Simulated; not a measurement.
Input file:

```yaml
crystal:
  lattice:
    - [1.9045049381, -3.302454267, 0.0]
    - [1.9045049381, 3.302454267, 0.0]
    - [0.0, 0.0, 5.3434335672]
  atoms:
    - { symbol: Ca, position: [0.1664194118, 0.8335805882, 0.75] }
    - { symbol: Ca, position: [0.8335805882, 0.1664194118, 0.25] }
    - { symbol: H, position: [0.8332492555, 0.1667507445, 0.75] }
    - { symbol: H, position: [0.1667507445, 0.8332492555, 0.25] }
    - { symbol: H, position: [0.5, 0.5, 0.5] }
    - { symbol: H, position: [0.5, 0.5, 0.0] }
basis:
  ecutwfc: 500
kpoints:
  mp_grid: { grid: [8, 8, 6] }
  band_path:
    path:
      - [[0.0, 0.0, 0.0], [-0.5, 0.5, 0.0], [-0.33314394, 0.66685606, 0.0]]
      - [[0.33314394, 0.33314394, 0.0], [0.0, 0.0, 0.0], [0.0, 0.0, 0.5], [0.33314394, 0.33314394, 0.5]]
      - [[-0.33314394, 0.66685606, 0.5], [-0.5, 0.5, 0.5], [-0.5, 0.5, 0.0]]
      - [[0.0, 0.0, 0.0], [0.0, 0.5, 0.0], [0.0, 0.5, 0.5], [0.0, 0.0, 0.5], [-0.5, 0.5, 0.5]]
    npoints: 14
hamiltonian:
  xc: r2scan
scf:
  occupations: { method: gaussian, width: 0.02 }
output:
  forces: true
  stress: true
  eigenvalues: true
  populations: true
  dos: { projected: true, de: 0.02, nscf_kmesh: { grid: [12, 12, 9] } }
  bader: true
```

It can be run as
```bash
dft run input.yaml --threads 1 --pin off --backend cpu --events-out ev --progress --plain --runs-dir out  # memory cap (--max-ram) not shown
```

Theory: DFT r2SCAN, scalar-relativistic, plane waves, PAW.

Abridged output:

```
Pseudopotentials: kind: paw
Pseudopotential: Ca, paw, valence charge 10, recommended cutoff 500 eV (meta_gga)
Pseudopotential: H, paw, valence charge 1, recommended cutoff 500 eV (meta_gga)
Functional definition: r2SCAN
Crystal: 6 atoms, lattice volume = 67.215 Å³
Basis set: ecut = 500 eV, 1657 PW (Γ), exchange–correlation on 120×120×160 points (64 copies of the dense FFT grid, shifted against one another)
Bands: 18, of which v1, the nominal top of the filled ones, is band 12 counted from 1 (11 counted from 0)
Symmetry: 8 space group operations
Space group: Cmcm (ITA 63), of the structure as read, at distance tolerance 4.1e-5 Å
k-points: 84 of 384
Initial density: superposition of atomic densities (neutral atoms: chi_scale 0, normalization atom), corrected by the library's trained network
Initial wavefunctions: pseudopotential atomic-orbital guess
Functional: x = r2scan, c = r2scan; τ floored in thin density (d = 2e-4 eV/Å³)
SCF iter   1: F=—  HF=-3710.680351 eV  |F-HF|=—  |Δ(HF+E_count)|=         —  Δρ=7.09e-3  dr2=3.46e-2  dr2_τ=1.21e-2  ethr=1.77e-3  ⟨swp⟩=8.0  Hψ=9498  notcnv=0
SCF iter   2: F=—  HF=-3710.802909 eV  |F-HF|=—  |Δ(HF+E_count)|=   1.23e-1  Δρ=4.25e-3  dr2=1.40e-2  dr2_τ=1.80e-4  ethr=1.44e-4  ⟨swp⟩=2.5  Hψ=3376  notcnv=0  defer=147
SCF iter   3: F=—  HF=-3710.800194 eV  |F-HF|=—  |Δ(HF+E_count)|=   2.71e-3  Δρ=1.27e-3  dr2=6.93e-4  dr2_τ=8.18e-5  ethr=5.85e-5  ⟨swp⟩=3.3  Hψ=2601  notcnv=0  defer=147
SCF iter   4: F=—  HF=-3710.800543 eV  |F-HF|=—  |Δ(HF+E_count)|=   3.49e-4  Δρ=3.54e-4  dr2=4.36e-5  dr2_τ=3.87e-6  ethr=2.89e-6  ⟨swp⟩=2.0  Hψ=2058  notcnv=0  defer=147
SCF iter   5: F=—  HF=-3710.800570 eV  |F-HF|=—  |Δ(HF+E_count)|=   2.72e-5  Δρ=2.67e-5  dr2=5.65e-7  dr2_τ=5.68e-8  ethr=1.81e-7  ⟨swp⟩=2.0  Hψ=1767  notcnv=0  defer=147
SCF iter   6: F=-3710.800570 eV  HF=-3710.800570 eV  |F-HF|=3.19e-8  |Δ(HF+E_count)|=   2.01e-7  Δρ=8.16e-6  dr2=4.50e-8  dr2_τ=1.53e-9  ethr=4.17e-10  ⟨swp⟩=8.7  Hψ=7711  notcnv=0
SCF 1 converged in 6 iterations: F = -3710.800570 eV  dr2 = 4.50e-8
SCF converged after 6 iterations
Free energy (F): -3710.800570 eV
Harris-Foulkes:  -3710.800570 eV  (|F-HF|=3.19e-8)
Internal energy: -3710.800570 eV  (E = F + TS)
E sigma→0 (E₀):  -3710.800570 eV
Fermi energy:    7.403342 eV
--- Per-component energies (eV) ---
  E_band       = -310.679472
  E_kinetic    = 612.332493
  E_local      = -1458.053646  (includes V_loc(G=0)·N_el)
  E_nonlocal   = 131.500905
  E_hartree    = 471.914768
  E_xc         = -311.836628
  E_vxc        = -440.419513  (∫ρ·V_xc dr)
  E_paw        = -1729.497948  (= ΣΔE_a)
  E_vpaw       = -125.033455  (= ΣTr[D̂ρ^β])
  E_aug_tail   = -0.001724  (compensation charges beyond the density's cutoff)
  E_vtau       = 25.166762  (kinetic-family band-sum trace: ∫τ·v_τ [+ j·A + Jᵃ·Aᵃ] dr)
  E_ewald      = -1426.717460
  E_core_change = -0.441331  (= ΣΔE_core)
  E_smearing   =  0.000000  (= −TS)
--- Forces (eV/Å), atoms counted from 1 ---
  atom   1  Ca     0.00000000    -0.00092013     0.00000000
  atom   2  Ca     0.00000000     0.00092013     0.00000000
  atom   3  H      0.00000000     0.00006364     0.00000000
  atom   4  H      0.00000000    -0.00006364     0.00000000
  atom   5  H      0.00000000     0.00000000     0.00000000
  atom   6  H      0.00000000     0.00000000     0.00000000
--- Stress (GPa, compression-positive) ---
       -0.577285       0.000000       0.000000
        0.000000      -0.614056       0.000000
        0.000000       0.000000      -0.256701
  P = ⅓ Tr σ = -0.4827 GPa (-4.827 kbar)
--- Band table (eV; the first three rows and the last of 84) ---
  k-point 0: bands = ["-35.7919", "-35.7247", "-16.2346", "-15.8256", "-15.8243", "-15.8242", "-15.7421", "-15.7417", "-0.7824", "2.3092", "4.0661", "6.7780", "9.6422", "9.6556", "10.5166", "10.5198", "10.7818", "10.7931"]
  k-point 1: bands = ["-35.7874", "-35.7292", "-16.2091", "-15.8540", "-15.8200", "-15.8187", "-15.7477", "-15.7473", "-0.6290", "1.9537", "4.3958", "6.7343", "9.5510", "9.5627", "10.2874", "10.2904", "10.7747", "11.0673"]
  k-point 2: bands = ["-35.7751", "-35.7416", "-16.1381", "-15.9333", "-15.8048", "-15.8036", "-15.7630", "-15.7624", "-0.1919", "1.2315", "5.0855", "6.4733", "9.4810", "9.4898", "9.8869", "9.8909", "10.4839", "11.6640"]
  k-point 83: bands = ["-35.7428", "-35.7428", "-16.1362", "-16.1362", "-15.8426", "-15.8426", "-15.8207", "-15.8207", "2.7276", "2.7276", "3.0504", "3.0504", "8.9290", "8.9290", "10.5148", "10.5148", "12.4681", "12.4681"]
--- Löwdin populations: 6 sites ---
  site symbol q [e]
     0     Ca      8.4169
     1     Ca      8.4169
     2      H      1.6788
     3      H      1.6788
     4      H      1.6656
     5      H      1.6656
  spilling = 0.019892 (of n_electrons = 24.000000)
--- Bader charges: 6 sites ---
  site symbol charge [e]  shift [e]
     0     Ca      1.4660     0.0000
     1     Ca      1.4660     0.0000
     2      H     -0.7473     0.0000
     3      H     -0.7473     0.0000
     4      H     -0.7187     0.0000
     5      H     -0.7187     0.0000
  estimated error of the sums over rays = 2.6e-4 e
```

Self-consistency was reached.

Cost: the r2SCAN single point behind this (6 atoms in its input) took 64 s on one thread (processor not recorded). The program was a development build.
